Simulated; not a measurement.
# MgH12Cl2O6: a single-point run

Aim: the field gradients at the nuclei of MgH12Cl2O6, from a sound single-point run.

Program: an electronic-structure code. Level of theory: DFT, PBE, plane-wave PAW, default files, scalar-relativistic. These are calculated values, not measurements.

### Step 1. Starting point

It takes space group C2/m (No. 12, monoclinic). Conventional cell: a = 9.936 Å, b = 7.141 Å, c = 6.110 Å, α = 90.00°, β = 93.90°, γ = 90.00°. Mg (site symmetry 2/m) has 6 O at 2.05 to 2.06 Å as nearest neighbours. Around H (site symmetry m) lie 1 O at 0.98 Å. H (site symmetry 1) is surrounded by 1 O at 0.98 Å. Cl (site symmetry m) has 6 H at 2.20 to 2.50 Å as nearest neighbours. O (site symmetry m) is surrounded by 2 H at 0.98 Å. O (site symmetry 1) is surrounded by 2 H at 0.98 Å.

Coordinates:

```
CELL_PARAMETERS angstrom
4.96795 -3.57053 0.00000
4.96795 3.57053 0.00000
-0.41553 0.00000 6.09565
ATOMIC_POSITIONS crystal
Mg 0.00000 0.00000 0.00000
H 0.23874 0.23874 0.26106
H 0.76126 0.76126 0.73894
H 0.27143 0.27143 0.00672
H 0.72857 0.72857 0.99328
H 0.32359 0.72073 0.27966
H 0.72073 0.32359 0.27966
H 0.67641 0.27927 0.72034
H 0.27927 0.67641 0.72034
H 0.08055 0.68407 0.31728
H 0.68407 0.08055 0.31728
H 0.91945 0.31593 0.68272
H 0.31593 0.91945 0.68272
Cl 0.31761 0.31761 0.61240
Cl 0.68239 0.68239 0.38760
O 0.19953 0.19953 0.10924
O 0.80048 0.80048 0.89076
O 0.16400 0.75093 0.22134
O 0.75093 0.16400 0.22134
O 0.83600 0.24907 0.77866
O 0.24907 0.83600 0.77866
```

### Step 2. The calculation

File input.yaml:

```yaml
crystal:
  lattice:
    - [4.967953, -3.570526, 0.0]
    - [4.967953, 3.570526, 0.0]
    - [-0.41553, 0.0, 6.095651]
  atoms:
    - { symbol: Mg, position: [0.0, 0.0, 0.0] }
    - { symbol: H, position: [0.238743, 0.238743, 0.261061] }
    - { symbol: H, position: [0.761257, 0.761257, 0.738939] }
    - { symbol: H, position: [0.271432, 0.271432, 0.006718] }
    - { symbol: H, position: [0.728568, 0.728568, 0.993282] }
    - { symbol: H, position: [0.323589, 0.720729, 0.279657] }
    - { symbol: H, position: [0.720729, 0.323589, 0.279657] }
    - { symbol: H, position: [0.676411, 0.279271, 0.720343] }
    - { symbol: H, position: [0.279271, 0.676411, 0.720343] }
    - { symbol: H, position: [0.080551, 0.68407, 0.317279] }
    - { symbol: H, position: [0.68407, 0.080551, 0.317279] }
    - { symbol: H, position: [0.919449, 0.31593, 0.682721] }
    - { symbol: H, position: [0.31593, 0.919449, 0.682721] }
    - { symbol: Cl, position: [0.317609, 0.317609, 0.612404] }
    - { symbol: Cl, position: [0.682391, 0.682391, 0.387596] }
    - { symbol: O, position: [0.199525, 0.199525, 0.109239] }
    - { symbol: O, position: [0.800475, 0.800475, 0.890761] }
    - { symbol: O, position: [0.163999, 0.750931, 0.221343] }
    - { symbol: O, position: [0.750931, 0.163999, 0.221343] }
    - { symbol: O, position: [0.836001, 0.249069, 0.778657] }
    - { symbol: O, position: [0.249069, 0.836001, 0.778657] }
kpoints:
  mp_grid: { grid: [1, 1, 1] }
scf:
  occupations: { method: fermi_dirac, width: 0.02 }
  max_iter: 60
hamiltonian:
  xc: pbe
  pseudopotentials: { kind: paw }
output:
  forces: true
  stress: true
  populations: true
  efg:
    quadrupole_moments_barn: { Mg: 0.1994, H: 0.00285783, Cl: -0.08112, O: -0.02558 }
    contact_densities: true
```

On the command line:

```
> dft run input.yaml --threads 1 --pin off --max-ram 2560MiB --backend cpu --events-out ev --progress --plain --runs-dir out
```

Q: Will this input give a usable result? If not, why, and what should change?

The run converged and reported no error. That alone doesn't make the input a sound one.

The suspect setting: kpoints.mp_grid.grid is [1, 1, 1]. One k-point can't sample the Brillouin zone of so small a cell.

Run again and compare: set kpoints.mp_grid.grid to [4, 4, 4].

Cost: of two timed runs behind this (inputs of 21 atoms), the shorter needed 5.2 s of wall time and the longer 25 s, on one thread of Intel Xeon Platinum 8259CL (Skylake/Cascade Lake). The hosts were shared, and the program was a development build.
